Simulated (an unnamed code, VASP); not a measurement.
One calculation of AgBr, two programs

The input INCAR:

```
PREC     = Accurate       # precision mode
ENCUT    = 520            # plane-wave cutoff, eV
EDIFF    = 1E-6           # SCF threshold, eV
ISMEAR   = 0              # smearing method
SIGMA    = 0.05           # smearing width, eV
LREAL    = False          # projectors in reciprocal space
LASPH    = True           # aspherical terms in the spheres
NELM     = 100            # most SCF steps
ALGO     = Normal         # electronic algorithm
ISIF     = 2              # what is computed and relaxed
LWAVE    = False          # write WAVECAR
LCHARG   = False          # write CHGCAR
GGA      = PS             # functional
NBANDS   = 16             # bands
```

File KPOINTS:

```
regular mesh
0
Gamma
  10 10 10
```

File POSCAR:

```
AgBr
1.0
    3.7012686870      0.0000000000      0.0000000000
    0.0000000000      3.7012686870      0.0000000000
    0.0000000000      0.0000000000      3.7012686870
Ag Br
1 1
Direct
    0.0000000000      0.0000000000      0.0000000000
    0.5000000000      0.5000000000      0.5000000000
```

Input for the unnamed code:

```yaml
crystal:
  lattice:
    - [3.701268687, 0.0, 0.0]
    - [0.0, 3.701268687, 0.0]
    - [0.0, 0.0, 3.701268687]
  atoms:
    - { symbol: Ag, position: [0.0, 0.0, 0.0] }
    - { symbol: Br, position: [0.5, 0.5, 0.5] }
basis:
  ecutwfc: 420
kpoints:
  mp_grid: { grid: [10, 10, 10] }
hamiltonian:
  xc: pbesol
scf:
  occupations: { method: gaussian, width: 0.05 }
output:
  forces: true
  stress: true
  eigenvalues: true
```

Alike in both runs: task single point; functional PBEsol; k mesh 10 × 10 × 10; occupations gaussian, width 0.05 eV; no spin polarisation.

|  | VASP | unnamed code |
| --- | --- | --- |
| version | VASP 6.6.1 | unnamed code |
| potentials or method | VASP PAW PBE potentials, release 64 (Ag, Br) | scalar-relativistic, plane waves, PAW |
| plane-wave cutoff (eV) | 520 | 420 |
| valence electrons in the cell | 18 | 26 |

```tsv
	VASP	unnamed code	unnamed code less VASP
gap on the k mesh at the Fermi level (eV)	none	none	-
pressure (GPa)	-6.1	-6.1	+0.03
```

A gap of «none» marks a metal or a gap that the smearing closes. The functional is the same, so the differences come from potentials, cutoffs and numerics. The two sets of potentials don't hold the same shells in valence.

Caveats: the PAW data sets were made with another functional, which shifts forces and pressure a little (VASP).
